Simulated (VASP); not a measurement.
# FeBiO3 (R-3m) in VASP: single point with PBE0

Aim: the single point of FeBiO3 with PBE0.

Everything below comes from runs of VASP 6.6.1. Logs are shortened: lines on timing, memory, paths and dates and some standing lists are left out, and cuts for length are marked.

## Step 1: The crystal as given

The structure is trigonal, space group R-3m (No. 166). Conventional cell: a = 5.547 Å, b = 5.547 Å, c = 6.865 Å, α = 90.00°, β = 90.00°, γ = 120.00°. Fe (site symmetry -3m) is surrounded by 6 O at 1.97 Å. Around O (site symmetry 2/m) lie 2 Fe at 1.97 Å. Bi (site symmetry -3m) has 12 O at 2.77 to 2.79 Å as nearest neighbours.

Measurements of this composition are mostly on another form, of space group No. 161.

## Step 2: Single point, PBE0, collinear spin, typed start

File POSCAR:

```
FeBiO3
1.0
    3.9361801500      0.0000000000      0.0000000000
    0.0274795600      3.9360805500      0.0000000000
    0.0274795600      0.0272903200      3.9359909100
Fe O Bi
1 3 1
Direct
    0.5000000000      0.5000000000      0.5000000000
    0.0000000000      0.5000000000      0.5000000000
    0.5000000000      0.0000000000      0.5000000000
    0.5000000000      0.5000000000      0.0000000000
    0.0000000000      0.0000000000      0.0000000000
```

File INCAR.step1:

```
SYSTEM = FeBiO3
  ALGO = Normal
  EDIFF = 1E-5
  ENCUT = 520
  GGA = PE
  ISIF = 2
  ISMEAR = 0
  ISPIN = 2
  LASPH = .TRUE.
  LCHARG = .FALSE.
  LMAXMIX = 4
  LORBIT = 11
  LREAL = .FALSE.
  LWAVE = .TRUE.
  MAGMOM = 3.66 0 0 0 0
  NBANDS = 32
  NELM = 150
  PREC = Accurate
  SIGMA = 0.0194
```

File INCAR.step2:

```
SYSTEM = FeBiO3
  AEXX = 0.25
  ALGO = Normal
  EDIFF = 1E-6
  ENCUT = 520
  GGA = PE
  HFRCUT = -1
  ISIF = 2
  ISMEAR = 0
  ISPIN = 2
  ISTART = 1
  LASPH = .TRUE.
  LCHARG = .FALSE.
  LHFCALC = .TRUE.
  LMAXMIX = 4
  LORBIT = 11
  LREAL = .FALSE.
  LWAVE = .FALSE.
  MAGMOM = 3.66 0 0 0 0
  NBANDS = 32
  NELM = 150
  PREC = Accurate
  PRECFOCK = Fast
  SIGMA = 0.0194
```

File KPOINTS:

```
k-points
0
G
  2 2 2
  0 0 0
```

Potentials or basis: VASP PAW PBE potentials, release 64 (Fe, O, Bi_d).

Launch:

```sh
$ cat potpaw_PBE.64/Fe/POTCAR potpaw_PBE.64/O/POTCAR potpaw_PBE.64/Bi_d/POTCAR > POTCAR
$ cp INCAR.step1 INCAR
$ mpirun -np 1 vasp_std > vasp.out
$ cp INCAR.step2 INCAR
$ mpirun -np 1 vasp_std > vasp.out
```

OUTCAR:

```text
SYSTEM = FeBiO3
   AEXX = 0.25
   EDIFF = 1E-6
   ENCUT = 520
   GGA = PE
   ISIF = 2
   ISMEAR = 0
   ISPIN = 2
   ISTART = 1
   LASPH = .TRUE.
   LHFCALC = .TRUE.
   LORBIT = 11
   LREAL = .FALSE.
   NELM = 150
   PREC = Accurate
   PRECFOCK = Fast

 ion  position               nearest neighbor table
   1  0.500  0.500  0.500-   3 1.97   3 1.97   2 1.97   2 1.97   4 1.97   4 1.97   5 3.40   5 3.40
                             5 3.40   5 3.40   5 3.40   5 3.40   5 3.43   5 3.43
   2  0.000  0.500  0.500-   1 1.97   1 1.97   5 2.77   5 2.77   5 2.79   5 2.79
   3  0.500  0.000  0.500-   1 1.97   1 1.97   5 2.77   5 2.77   5 2.79   5 2.79
   4  0.500  0.500  0.000-   1 1.97   1 1.97   5 2.77   5 2.77   5 2.79   5 2.79
   5  0.000  0.000  0.000-   2 2.77   2 2.77   4 2.77   4 2.77   3 2.77   3 2.77   4 2.79   4 2.79
                             2 2.79   2 2.79   3 2.79   3 2.79   1 3.40   1 3.40   1 3.40   1 3.40

  LATTYP: Found a trigonal (rhomboedric) cell.
 ALAT       =     3.9361814404
 COS(alpha) =     0.0069812737

  Lattice vectors:

 A1 = (   3.9361801500,   0.0000000000,   0.0000000000)
 A2 = (   0.0274795600,   3.9360805500,   0.0000000000)
 A3 = (   0.0274795600,   0.0272903200,   3.9359909100)

Analysis of symmetry for initial positions (statically):
=====================================================================
 Subroutine PRICEL returns:
 Original cell was already a primitive cell.

 Routine SETGRP: Setting up the symmetry group for a
 trigonal (rhombohedral) supercell.

 Subroutine GETGRP returns: Found 12 space group operations
 (whereof 12 operations were pure point group operations)
 out of a pool of 12 trial point group operations.

The static configuration has the point symmetry D_3d.

Analysis of symmetry for dynamics (positions and initial velocities):
=====================================================================
 Subroutine PRICEL returns:
 Original cell was already a primitive cell.

 Routine SETGRP: Setting up the symmetry group for a
 trigonal (rhombohedral) supercell.

 Subroutine GETGRP returns: Found 12 space group operations
 (whereof 12 operations were pure point group operations)
 out of a pool of 12 trial point group operations.

The dynamic configuration has the point symmetry D_3d.

Analysis of structural, dynamic, and magnetic symmetry:
=====================================================================
 Subroutine PRICEL returns:
 Original cell was already a primitive cell.

 Routine SETGRP: Setting up the symmetry group for a
 trigonal (rhombohedral) supercell.

 Subroutine GETGRP returns: Found 12 space group operations
 (whereof 12 operations were pure point group operations)
 out of a pool of 12 trial point group operations.

The overall configuration has the point symmetry D_3d.

 Subroutine INISYM returns: Found 12 space group operations
 (whereof 12 operations are pure point group operations),
 and found     1 'primitive' translations

----------------------------------------------------------------------------------------

                                     Primitive cell

  volume of cell :      60.9808

  direct lattice vectors                    reciprocal lattice vectors
     3.936180150  0.000000000  0.000000000     0.254053413 -0.001773662 -0.001761405
     0.027479560  3.936080550  0.000000000     0.000000000  0.254059841 -0.001761532
     0.027479560  0.027290320  3.935990910     0.000000000  0.000000000  0.254065627

  length of vectors
     3.936180150  3.936176472  3.936181440     0.254065710  0.254065948  0.254065627

  position of ions in fractional coordinates (direct lattice)
     0.500000000  0.500000000  0.500000000
     1.000000000  0.500000000  0.500000000
     0.500000000  1.000000000  0.500000000
     0.500000000  0.500000000  0.000000000
     0.000000000  0.000000000  0.000000000

  ion indices of the primitive-cell ions
   primitive index   ion index
                 1           1
                 2           2
                 3           3
                 4           4
                 5           5
[... 34 lines left out ...]
   number of dos      NEDOS =    301   number of ions     NIONS =      5
   total plane-waves  NPLWV =  27000
   dimension x,y,z NGX =    30 NGY =   30 NGZ =   30
   dimension x,y,z NGXF=    60 NGYF=   60 NGZF=   60
   ions per type =               1   3   1
   NGX,Y,Z   is equivalent  to a cutoff of  12.67, 12.67, 12.67 a.u.
   NGXF,Y,Z  is equivalent  to a cutoff of  25.34, 25.34, 25.34 a.u.
 SYSTEM =  FeBiO3
   PREC   = accura    normal or accurate (medium, high low for compatibility)
   ISTART =      1    job   : 0-new  1-cont  2-samecut
   ICHARG =      0    charge: 1-file 2-atom 10-const
   ISPIN  =      2    spin polarized calculation?
   LNONCOLLINEAR =      F non collinear calculations
   LSORBIT =      F    spin-orbit coupling
   LASPH  =      T    aspherical Exc in radial PAW
   ENCUT  =  520.0 eV  38.22 Ry    6.18 a.u.   7.32  7.32  7.32*2*pi/ulx,y,z
   NELM   =    150;   NELMIN=  2; NELMDL=  0     # of ELM steps
   EDIFF  = 0.1E-05   stopping-criterion for ELM
   LREAL  =      F    real-space projection
   EDIFFG = 0.1E-04   stopping-criterion for IOM
   NSW    =      0    number of steps for IOM
   IBRION =     -1    ionic relax: 0-MD 1-quasi-New 2-CG
   NFREE  =      0    steps in history (QN), initial steepest desc. (CG)
   ISIF   =      2    stress and relaxation
   ISYM   =      3    0-nonsym 1-usesym 2-fastsym
   POTIM  = 0.5000    time-step for ionic-motion
   TEBEG  =    0.0;   TEEND  =   0.0 temperature during run
   PSTRESS=    0.0 pullay stress
   NELECT =      41.0000    total number of electrons
   NUPDOWN=      -1.0000    fix difference up-down
   EMIN   =  10.00;   EMAX   =-10.00  energy-range for DOS
   EFERMI =   0.00;   METHOD = LEGACY
   ISMEAR =     0;   SIGMA  =   0.02  broadening in eV -4-tet -1-fermi 0-gaus
   EFERMI_NEDOS =   21; number of points for ismear=-14 and -15
   IALGO  =     38    algorithm
   IMIX   =      1    mixing-type and parameters
     AMIX     =   0.40;   BMIX     =  1.00
     AMIX_MAG =   1.60;   BMIX_MAG =  1.00
  volume/ion in A,a.u.               =      12.20        82.30
  Fermi-wavevector in a.u.,A,eV,Ry     =   1.434185  2.710216 27.985632  2.056886
  Thomas-Fermi vector in A             =   2.553621
   LORBIT       =     11    0 simple, 1 ext, 2 COOP (PROOUT), +10 PAW based schemes
   GGA     = PE    functional components
   LHFCALC =     T    Hartree Fock is set to
   PRECFOCK=fast      Normal, Fast or Accurate (Low or Medium for compatibility)
   ENCUT4O =  -1.0   cutoff for four orbital integrals eV
   NKREDX  =     1    reduce k-point grid by
   NKREDY  =     1    reduce k-point grid by
   NKREDZ  =     1    reduce k-point grid by
   AEXX    =    0.2500 exact exchange contribution
   HFSCREEN=    0.0000 screening length (either q_TF or 0.3 A-1)
   HFSCREENC=   0.0000 screening length for correlation (either q_TF or 0.3 A-1)
   ENCUTFOCK=  -1.0 apply spherical cutoff to Coloumb kernel
   IVDW    =     0    specifies the selected vdW correction
   LEPSILON=     F    determine dielectric tensor
   LRPA    =     F    only Hartree local field effects (RPA)
 spin polarized calculation
 Gauss-broadening in eV      SIGMA  =   0.02
  energy-cutoff  :      520.00
  volume of cell :       60.98
 maximum number of plane-waves:      1659
 NGX is ok and might be reduce to    30
  NGX = 16; NGY = 16; NGZ = 16

 number of electron      40.9999995 magnetization       3.7499999

 Free energy of the ion-electron system (eV)
  ---------------------------------------------------
  ext. energy  EPLUGINS =         0.00000000
  ---------------------------------------------------
  free energy    TOTEN  =       -45.66951096 eV

  energy without entropy =      -45.66951096  energy(sigma->0) =      -45.66951096

 E-fermi :   6.5790     XC(G=0):  -9.1358

 val. band max:        6.3961185695   @ k =   0.0000   0.0000   0.0000
 cond. band min:       7.3675742863   @ k =   0.5000   0.0000  -0.0000
 fundamental gap:      0.9714557167
 Fermi energy:         6.5789897000

 spin component 1

 k-point     1 :       0.0000    0.0000    0.0000
  band No.  band energies     occupation
      1     -19.7565      1.00000
      2     -19.7565      1.00000
      3     -19.7136      1.00000
      4     -19.7013      1.00000
      5     -19.7013      1.00000
      6     -15.7107      1.00000
[... 129 lines left out ...]
     31      24.7283      0.00000
     32      24.7284      0.00000
 Fermi energy:         6.5789897000

 spin component 2

 k-point     1 :       0.0000    0.0000    0.0000
  band No.  band energies     occupation
      1     -19.8191      1.00000
      2     -19.8191      1.00000
      3     -19.7498      1.00000
      4     -19.7443      1.00000
      5     -19.7443      1.00000
      6     -15.5653      1.00000
[... 129 lines left out ...]
     31      24.3937      0.00000
     32      24.3939      0.00000

------------------------ aborting loop because EDIFF is reached ----------------------------------------

  FORCE on cell =-STRESS in cart. coord.  units (eV):
  Direction    XX          YY          ZZ          XY          YZ          ZX
  --------------------------------------------------------------------------------------
  -------------------------------------------------------------------------------------
  Total       -4.1400059     -4.1444724     -4.1488654      0.3204662      0.3160358      0.3182523
  in kB     -108.7723488   -108.8897013   -109.0051198      8.4197604      8.3033602      8.3615945
  external PRESSURE =    -108.8890566 kB  Pullay stress =       0.0000000 kB

 VOLUME and BASIS-vectors are now :
 -----------------------------------------------------------------------------
  energy-cutoff  :      520.00
  volume of cell :       60.98
      direct lattice vectors                 reciprocal lattice vectors
     3.936180150  0.000000000  0.000000000     0.254053413 -0.001773662 -0.001761405
     0.027479560  3.936080550  0.000000000     0.000000000  0.254059841 -0.001761532
     0.027479560  0.027290320  3.935990910     0.000000000  0.000000000  0.254065627

 POSITION                                       TOTAL-FORCE (eV/Angst)
 -----------------------------------------------------------------------------------
      1.99557      1.98169      1.96800         0.000000     -0.000000      0.000000
      0.02748      1.98169      1.96800         0.000000      0.000000      0.000000
      1.98183      0.01365      1.96800        -0.000000      0.000000      0.000000
      1.98183      1.96804      0.00000         0.000000      0.000000      0.000000
      0.00000      0.00000      0.00000        -0.000000     -0.000000      0.000000
 -----------------------------------------------------------------------------------
    total drift:                                0.000007      0.000011      0.000001

  FREE ENERGIE OF THE ION-ELECTRON SYSTEM (eV)
  ---------------------------------------------------
  free  energy   TOTEN  =       -45.6695109623 eV

  energy  without entropy=      -45.6695109623  energy(sigma->0) =      -45.66951096

 total charge

# of ion       s       p       d       tot
------------------------------------------
    1        0.407   0.666   5.798   6.871
    2        1.584   3.418   0.000   5.002
    3        1.584   3.418   0.000   5.002
    4        1.584   3.418   0.000   5.002
    5        1.735   0.629   9.967  12.331
--------------------------------------------------
tot          6.895  11.549  15.765  34.209

 magnetization (x)

# of ion       s       p       d       tot
------------------------------------------
    1        0.048   0.028   3.739   3.816
    2        0.008   0.037   0.000   0.045
    3        0.008   0.037   0.000   0.045
    4        0.008   0.037   0.000   0.045
    5        0.001  -0.160  -0.002  -0.162
--------------------------------------------------
tot          0.074  -0.021   3.737   3.790
```

It took 1.9 min on 1 thread of Intel Xeon 6975P-C (Granite Rapids), shared host; peak memory 0.2 GiB.

Results:

- Free energy: -45.6695 eV
- Pressure: -10.9 GPa
- Band gap on the k mesh: none (metal or under the smearing width)
- Net moment: 3.75 μB per cell
- Site moments: Fe +3.82; O +0.04; Bi -0.16 μB
- Valence electrons inside the program's atomic spheres: Fe 6.87; O 5.00; Bi 12.33

Stress tensor (GPa, compression positive):
```
-10.88   0.84   0.84
  0.84 -10.89   0.83
  0.84   0.83 -10.90
```

Levels at points of the mesh, in eV from the Fermi level:
Spin up:
```tsv
k point	band 18	band 19	band 20	band 21	band 22	band 23	band 24	band 25	band 26	band 27
(0.00, 0.00, 0.00)	-3.90	-3.90	-3.86	-3.40	-3.34	-3.34	5.66	5.79	5.79	8.81
(0.50, 0.00, 0.00)	-4.17	-4.17	-3.26	-3.19	-2.97	-2.22	1.18	4.35	4.46	11.35
(0.50, 0.50, 0.00)	-4.27	-3.60	-3.55	-3.19	-2.62	1.59	2.87	3.63	3.71	12.48
(0.50, 0.50, 0.50)	-5.49	-2.66	-2.63	-2.63	1.82	1.82	5.25	5.36	5.36	10.17
```
Spin down:
| k point | band 15 | band 16 | band 17 | band 18 | band 19 | band 20 | band 21 | band 22 |
| --- | --- | --- | --- | --- | --- | --- | --- | --- |
| (0.00, 0.00, 0.00) | -3.44 | -3.42 | -3.40 | -3.40 | -0.18 | -0.18 | 1.46 | 2.69 |
| (0.50, 0.00, 0.00) | -3.87 | -3.08 | -3.03 | -2.60 | -0.36 | 0.79 | 1.97 | 2.64 |
| (0.50, 0.50, 0.00) | -4.69 | -4.65 | -4.48 | -2.12 | 2.30 | 2.52 | 2.66 | 3.06 |
| (0.50, 0.50, 0.50) | -6.28 | -2.11 | -2.11 | -2.10 | 2.40 | 2.40 | 2.64 | 5.50 |

Caveat: the k mesh is coarse (spacing up to 0.80 Å⁻¹), so the values aren't converged, least of all with exact exchange; the PAW data sets were made with another functional, which shifts forces and pressure a little; spin-orbit coupling is left out, which moves the levels of the heavy elements; a cell with one magnetic atom can't hold antiferromagnetic order, which such compounds often take.
